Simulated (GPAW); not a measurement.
# TaF3 (Pm-3m) in GPAW: convergence with bands over the usual count

Aim: find how far bands over the usual count must go before the results for TaF3 settle, at PBE. This setting moves, with any that are tied to it; all else stays.

All numbers are computed with GPAW 26.7.0; they aren't measurements. Logs are shortened: lines on timing, memory, paths and dates and some standing lists are left out, and cuts for length are marked. The log counts tension as positive stress, the text compression.

**1. The crystal as given**

The structure is cubic, space group Pm-3m (No. 221). Conventional cell: a = 3.901 Å, b = 3.901 Å, c = 3.901 Å, α = 90.00°, β = 90.00°, γ = 90.00°. Around Ta (site symmetry m-3m) lie 6 F at 1.95 Å. F (site symmetry 4/mmm) has 2 Ta at 1.95 Å as nearest neighbours.

**2. With bands over the usual count 0.72**

Input file run.py:

```python
from ase.dft.bandgap import bandgap
from ase.io import read, write
from ase.units import GPa
from gpaw import GPAW, PW

atoms = read('POSCAR')

calc = GPAW(mode=PW(800),
            xc='PBE',
            kpts={'size': (5, 5, 5), 'gamma': True},
            occupations={'name': 'fermi-dirac', 'width': 0.05},
            nbands=23,
            convergence={'density': 1e-05, 'energy': 1e-05},
            maxiter=100,
            txt='gpaw.txt')
atoms.calc = calc
energy = atoms.get_potential_energy()
forces = atoms.get_forces()
stress = atoms.get_stress()
calc.write('gs.gpw')
write('result.traj', atoms)
print(f'Energy: {energy:.6f} eV')
print('Forces (eV/A):')
print(forces.round(4))
print('Stress (GPa):', (stress / GPa).round(3))
print('Fermi level:', round(calc.get_fermi_level(), 4), 'eV')
print(f'Gap: {bandgap(calc)[0]:.4f} eV, direct: {bandgap(calc, direct=True)[0]:.4f} eV')
```

Input file POSCAR:

```
TaF3
1.0
    3.9012000000      0.0000000000      0.0000000000
    0.0000000000      3.9012000000      0.0000000000
    0.0000000000      0.0000000000      3.9012000000
Ta F
1 3
Direct
    0.0000000000      0.0000000000      0.0000000000
    0.0000000000      0.0000000000      0.5000000000
    0.0000000000      0.5000000000      0.0000000000
    0.5000000000      0.0000000000      0.0000000000
```

Potentials or basis: GPAW PAW data sets (gpaw-data 1.2.1), pw.

Run with:

```bash
> OMP_NUM_THREADS=1 python run.py
```

gpaw.txt:

```text
__  _  _
 | _ |_)|_||  |
 |__||  | ||/\| - 26.7.0

Input parameters:
  mode=PW(ecut=800.0),
  convergence={'density': 1e-05, 'energy': 1e-05},
  kpts=MonkhorstPack(size=(5, 5, 5), gamma=True),
  maxiter=100,
  nbands=23,
  occupations=Occupations(name='fermi-dirac', width=0.05),
  xc=XC(name='PBE')

Diagonalizing LCAO Hamiltonian
Converting LCAO to pw mode
   .---------.
  /|         |
 * |         |
 | |         |
 | |         |
 F .---------.
 |F         /
 Ta---F----*

Atoms  # Å, Bohr magnetons
|   | symbol |        x |        y |        z |    initial magnetic moments |
|---|--------|----------|----------|----------|-----------------------------|
| 0 |     Ta | 0.000000 | 0.000000 | 0.000000 | ( 0.0000,  0.0000,  0.0000) |
| 1 |      F | 0.000000 | 0.000000 | 1.950600 | ( 0.0000,  0.0000,  0.0000) |
| 2 |      F | 0.000000 | 1.950600 | 0.000000 | ( 0.0000,  0.0000,  0.0000) |
| 3 |      F | 1.950600 | 0.000000 | 0.000000 | ( 0.0000,  0.0000,  0.0000) |

Unit cell  # Å
| periodic |        x |        y |        z |  lengths |    angles |
|----------|----------|----------|----------|----------|-----------|
|      yes | 3.901200 | 0.000000 | 0.000000 | 3.901200 | 90.000000 |
|      yes | 0.000000 | 3.901200 | 0.000000 | 3.901200 | 90.000000 |
|      yes | 0.000000 | 0.000000 | 3.901200 | 3.901200 | 90.000000 |

Number of symmetries: 48
Symmetry operations  # r_c * U_cc + t_c -> r_c
|    | kind |            matrix            |
|----|------|------------------------------|
|  0 |  E   |  1, 0, 0,  0, 1, 0,  0, 0, 1 |
|  1 |  σ   |  1, 0, 0,  0, 1, 0,  0, 0,-1 |
|  2 |  σ   |  1, 0, 0,  0, 0, 1,  0, 1, 0 |
|  3 |  C4  |  1, 0, 0,  0, 0, 1,  0,-1, 0 |
|  4 |  C4  |  1, 0, 0,  0, 0,-1,  0, 1, 0 |
|  5 |  σ   |  1, 0, 0,  0, 0,-1,  0,-1, 0 |
|  6 |  σ   |  1, 0, 0,  0,-1, 0,  0, 0, 1 |
|  7 |  C2  |  1, 0, 0,  0,-1, 0,  0, 0,-1 |
|  8 |  σ   |  0, 1, 0,  1, 0, 0,  0, 0, 1 |
|  9 |  C2  |  0, 1, 0,  1, 0, 0,  0, 0,-1 |
| 10 |  C3  |  0, 1, 0,  0, 0, 1,  1, 0, 0 |
| 11 |  S6  |  0, 1, 0,  0, 0, 1, -1, 0, 0 |
| 12 |  S6  |  0, 1, 0,  0, 0,-1,  1, 0, 0 |
[... 143 lines left out ...]
  Good broyden scale: 1.0
  Trust region scale: 1.0
  Backstep threshold: 4.0
  History deletion threshold: 6.0
  Fourier metric: weight=20.0, sigma=0.015

occupation numbers:
  Fermi-Dirac:
    width: 0.0500  # eV

poisson solver:
  ecut: 6400.0  # eV

xc functional:
  name: PBE with 2 nearest neighbor stencil

convergence criteria:
- Maximum integral of absolute [dens]ity change: 1e-05 electrons / valence electron
- Maximum [total energy] change in last 3 cyles: 1e-05 eV / valence electron
- Maximum integral of absolute [eigenst]ate change: 4e-08 eV^2 / valence electron
maximum number of iterations: 100

SCF iterations
|iter     | |      energy | eigst |  dens |
|---------|-|-------------|-------|-------|
|iter:   1| |  -25.291117 | +0.04 |       |
|iter:   2| |  -24.974702 | -1.76 | -1.13 |
|iter:   3| |  -24.048391 | -0.48 | -1.18 |
|iter:   4| |  -24.051969 | -2.80 | -1.72 |
|iter:   5| |  -24.055136 | -3.35 | -2.03 |
|iter:   6| |  -24.055493 | -4.43 | -2.80 |
|iter:   7| |  -24.055467 | -5.90 | -3.47 |
|iter:   8| |  -24.055479c| -6.61 | -3.91 |
|iter:   9| |  -24.055478c| -7.69c| -5.06c|

Converged in 9 steps
Energy contributions relative to reference atoms: (reference = -432314.683757)

Energy contributions:
  Kinetic:          68.174818
  Coulomb:         -63.334905
  Zero:              0.077713
  External:          0.000000
  Xc:              -28.961420
  Entropy:          -0.023369
  Spinorbit:         0.000000
  ----------------------------
  Free energy:     -24.067163
  Extrapolated:    -24.055478

dipole moment: (-37.091133, -37.091133, -37.091133)  # |e|*Ang

Fermi level: 7.417
Eigenvalues  # (at kpt = [0.000, 0.000, 0.000])
| band index |      eig [eV] | occ [0-2] |
|------------|---------------|-----------|
|          0 |       -62.483 |     2.000 |
|        ... |               |           |
|         12 |        -1.796 |     2.000 |
|         13 |        -1.744 |     2.000 |
|         14 |        -1.744 |     2.000 |
|         15 |        -1.744 |     2.000 |
|         16 |         6.256 |     2.000 |
|         17 |         6.256 |     2.000 |
|         18 |         6.256 |     2.000 |
|         19 |         6.974 |     2.000 |
|         20 |        10.136 |     0.000 |
|         21 |        10.136 |     0.000 |
|         22 |        16.513 |     0.000 |

No gap
No difference between direct/indirect transitions

Forces  # eV/Ang
|        x |        y |       z |
|----------|----------|---------|
|  0.00000 |  0.00000 | 0.00000 |  # Ta   0
|  0.00000 |  0.00000 | 0.00000 |  # F    1
|  0.00000 | -0.00000 | 0.00000 |  # F    2
| -0.00000 |  0.00000 | 0.00000 |  # F    3

Stress tensor  # eV/Ang^3
|         x |         y |         z |
|-----------|-----------|-----------|
| -0.154080 | -0.000000 |  0.000000 |
| -0.000000 | -0.154080 |  0.000000 |
|  0.000000 |  0.000000 | -0.154080 |

# Writing to gs.gpw (mode='')
```

It took 15 s on 1 thread of Arm Neoverse V1, shared host; peak memory 0.18 GiB.

Results:

```
Free energy            : -24.0672 eV
Pressure               : 24.7 GPa
Band gap on the k mesh : none (metal or under the smearing width)
```

**3. With bands over the usual count 0.8**

Changes to run.py since step 2:

```diff
@@ -11,3 +11,3 @@
             occupations={'name': 'fermi-dirac', 'width': 0.05},
-            nbands=23,
+            nbands=25,
             convergence={'density': 1e-05, 'energy': 1e-05},
```

POSCAR is that of step 2.

Potentials or basis: GPAW PAW data sets (gpaw-data 1.2.1), pw.

Run with:

```bash
> OMP_NUM_THREADS=1 python run.py
```

Run time: 16 s. Hardware: 1 thread of Arm Neoverse V1, shared host; peak memory 0.18 GiB.

Results (log left out):

* Free energy: -24.0672 eV
* Pressure: 24.7 GPa
* Band gap on the k mesh: none (metal or under the smearing width)

**4. With bands over the usual count 0.9**

Changes to run.py since step 3:

```diff
@@ -11,3 +11,3 @@
             occupations={'name': 'fermi-dirac', 'width': 0.05},
-            nbands=25,
+            nbands=28,
             convergence={'density': 1e-05, 'energy': 1e-05},
```

POSCAR is that of step 3.

Run with:

```bash
> OMP_NUM_THREADS=1 python run.py
```

Run time: 19 s. Hardware: 1 thread of Arm Neoverse V1, shared host; peak memory 0.18 GiB.

The run converged. Its results:

```yaml
Free_energy: -24.0672 eV
Pressure: 24.7 GPa
Band_gap_on_the_k_mesh: none (metal or under the smearing width)
```

**5. With bands over the usual count 1**

Changes to run.py since step 4:

```diff
@@ -11,3 +11,3 @@
             occupations={'name': 'fermi-dirac', 'width': 0.05},
-            nbands=28,
+            nbands=31,
             convergence={'density': 1e-05, 'energy': 1e-05},
```

POSCAR is that of step 4.

Run with:

```bash
> OMP_NUM_THREADS=1 python run.py
```

Run time: 20 s. Hardware: 1 thread of Arm Neoverse V1, shared host; peak memory 0.18 GiB.

Results (log left out):

```yaml
Free_energy: -24.0672 eV
Pressure: 24.7 GPa
Band_gap_on_the_k_mesh: none (metal or under the smearing width)
```

**6. With bands over the usual count 1.3**

Changes to run.py since step 5:

```diff
@@ -11,3 +11,3 @@
             occupations={'name': 'fermi-dirac', 'width': 0.05},
-            nbands=31,
+            nbands=40,
             convergence={'density': 1e-05, 'energy': 1e-05},
```

POSCAR is that of step 5.

Potentials or basis: GPAW PAW data sets (gpaw-data 1.2.1), pw.

Run with:

```bash
> OMP_NUM_THREADS=1 python run.py
```

It took 24 s on 1 thread of Arm Neoverse V1, shared host; peak memory 0.18 GiB.

The run converged. Its results:

```
Free energy            : -24.0672 eV
Pressure               : 24.7 GPa
Band gap on the k mesh : none (metal or under the smearing width)
```

**7. With bands over the usual count 1.7**

Changes to run.py since step 6:

```diff
@@ -11,3 +11,3 @@
             occupations={'name': 'fermi-dirac', 'width': 0.05},
-            nbands=40,
+            nbands=53,
             convergence={'density': 1e-05, 'energy': 1e-05},
```

POSCAR is that of step 6.

Run with:

```bash
> OMP_NUM_THREADS=1 python run.py
```

Run time: 32 s. Hardware: 1 thread of Arm Neoverse V1, shared host; peak memory 0.19 GiB.

It converged, with:

| Item | Value |
| --- | --- |
| Free energy | -24.0672 eV |
| Pressure | 24.7 GPa |
| Band gap on the k mesh | none (metal or under the smearing width) |

**8. With bands over the usual count 2.5**

Changes to run.py since step 7:

```diff
@@ -11,3 +11,3 @@
             occupations={'name': 'fermi-dirac', 'width': 0.05},
-            nbands=53,
+            nbands=77,
             convergence={'density': 1e-05, 'energy': 1e-05},
```

POSCAR is that of step 7.

Run with:

```bash
> OMP_NUM_THREADS=1 python run.py
```

Run time: 47 s. Hardware: 1 thread of Arm Neoverse V1, shared host; peak memory 0.2 GiB.

The run converged. Its results:

| Quantity | Value |
| --- | --- |
| Free energy | -24.0672 eV |
| Pressure | 24.7 GPa |
| Band gap on the k mesh | none (metal or under the smearing width) |

**9. The series at a glance**

```tsv
bands over the usual count	energy less the tightest run, at zero smearing (meV/atom)	SCF cycles	CPU time (s)	peak memory (GiB)
0.72	0.00	9	15	0.18
0.8	0.00	9	16	0.18
0.9	0.00	10	19	0.18
1	0.00	9	20	0.18
1.3	0.00	9	24	0.18
1.7	0.00	9	32	0.19
2.5	0.00	9	47	0.2
```

Against the tightest run, the energy stays within 1 meV/atom from 0.72 on. The tightest run that finished is the yardstick and may itself not be fully converged.

Caveats: so large a pressure means that the cell lies far from this level's equilibrium, or that cutoff or potentials fall short.
